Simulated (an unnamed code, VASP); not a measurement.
**One calculation of ZrSe, two programs**

```
Zr Se
1.0
     3.57759    0.00000    0.00000
    -1.78879    3.09828    0.00000
     0.00000    0.00000    3.62877
Zr Se
1 1
Direct
  0.33333 0.66667 0.00000
  0.66667 0.33333 0.50000
```

The cell comes from a database or a generator and needn't be the stable form of this composition.

Alike in both runs: task single point; functional PBEsol; k mesh 6 × 6 × 6; occupations gaussian, width 0.1 eV; no spin polarisation.

```csv
,VASP,unnamed code
version,VASP 6.6.1,unnamed code
potentials or method,"VASP PAW PBE potentials, release 64 (Zr_sv, Se)","scalar-relativistic, plane waves, PAW"
plane-wave cutoff (eV),520,420
valence electrons in the cell,18,28
```

```tsv
	VASP	unnamed code	unnamed code less VASP
gap on the k mesh at the Fermi level (eV)	none	none	-
pressure (GPa)	-4.1	-4.3	-0.23
largest component of the traceless stress (GPa)	0.12	0.17	+0.047
```

A gap of «none» marks a metal or a gap that the smearing closes. The functional is the same, so the differences come from potentials, cutoffs and numerics. The two sets of potentials don't hold the same shells in valence.

Caveats: the PAW data sets were made with another functional, which shifts forces and pressure a little (VASP).

Cost of the runs:

- unnamed code: 3.9 s of wall time on 1 thread of an Arm Neoverse N1, started by `dft run input.yaml --threads 1 --pin off --max-ram 3072MiB --backend cpu --events-out ev --progress --plain --runs-dir out`.

Each run was timed once on a shared host, so it is rough. A run may also have computed things that aren't shown. The unnamed code was a development build. These times show the scale of the cost.
